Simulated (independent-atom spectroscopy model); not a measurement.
LiSn₄Ir: microprobe k-ratios

Material: LiSn₄Ir, density 9.227 g/cm³ (from a cell in the Crystallography Open Database). Simulated microprobe data: single-scattering Monte Carlo (8000 tracks, Dirac elastic cross sections, Joy-Luo stopping), k-ratios against notional pure-element standards, absorption on the way out, no fluorescence or Coster-Kronig feeding. H to Be give no line.

Beam 20 keV at normal incidence, take-off angle 52.5°.

| line | mass share (%) | k-ratio | k / mass fraction | escaping fraction | mean depth (nm) |
| --- | --- | --- | --- | --- | --- |
| Sn Lα | 70.4 | 0.649 | 0.92 | 0.79 | 290 |
| Ir Mα | 28.5 | 0.238 | 0.83 | 0.62 | 310 |

Run: 0.67 s of CPU time on 1 thread of Intel(R) Xeon(R) Processor @ 2.60GHz (shared host), peak memory 0.87 GiB. The time includes the standards where they had not yet been cached.
